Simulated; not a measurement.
# MgCd3: what symmetry allows forces and stress to be

```yaml
crystal:
  lattice:
    - [3.13458, 0.00000, 0.00000]
    - [-1.56729, 2.71463, 0.00000]
    - [0.00000, 0.00000, 10.03841]
  atoms:
    - { symbol: Mg, position: [0.00000, 0.00000, 0.50000] }
    - { symbol: Cd, position: [0.00000, 0.00000, 0.00000] }
    - { symbol: Cd, position: [0.66667, 0.33333, 0.74779] }
    - { symbol: Cd, position: [0.66667, 0.33333, 0.26118] }
```

These are results of DFT PBE, scalar-relativistic, plane waves, PAW, not measurements.

Plane waves to 420 eV, a k mesh through Γ of 15×15×4 on the computed 4-atom cell and Gaussian smearing (0.10 eV); no spin polarisation.

This distorted cell has space group P3m1, with 6 operations.

Q: Without a calculation: in which directions can each atom feel a force?

A: A force must be left unchanged by every operation that keeps its atom in place, so it lies in the space that those operations leave fixed. Atoms that the group maps onto each other feel forces of one size.
```json
{"atom": "Mg1", "site symmetry": "3m.", "operations at the site": "6", "equivalent to atom": "1", "allowed force (Cartesian)": "along (0.00, 0.00, 1.00)"}
{"atom": "Cd2", "site symmetry": "3m.", "operations at the site": "6", "equivalent to atom": "2", "allowed force (Cartesian)": "along (0.00, 0.00, 1.00)"}
{"atom": "Cd3", "site symmetry": "3m.", "operations at the site": "6", "equivalent to atom": "3", "allowed force (Cartesian)": "along (0.00, 0.00, 1.00)"}
{"atom": "Cd4", "site symmetry": "3m.", "operations at the site": "6", "equivalent to atom": "4", "allowed force (Cartesian)": "along (0.00, 0.00, 1.00)"}
```

That leaves 4 independent force components of 12, tied by 1 condition that the forces sum to zero, so 3 remain. A relaxation in this cell that keeps the symmetry moves the atoms in these directions alone.

Q: And the stress tensor?

A: It must be invariant under the point group, which leaves 2 independent components: yz, xz, xy vanish; xx = yy.

Q: Do the computed values obey this?

A: Yes. Forces (eV/Å):
```
Mg1  0.000  0.000  0.170
Cd2  0.000  0.000  0.145
Cd3  0.000  0.000 -0.095
Cd4  0.000  0.000 -0.220
```

Stress (GPa, compression positive, xx yy zz yz xz xy): 2.75 2.75 1.26 0.00 0.00 0.00. The program imposes the same operations on density, forces and stress, so this confirms the analysis and is no independent test of the calculation.

Timing: the PBE single point behind this (4 atoms in its input) took 39 s on one thread (processor not recorded). The program was a development build.
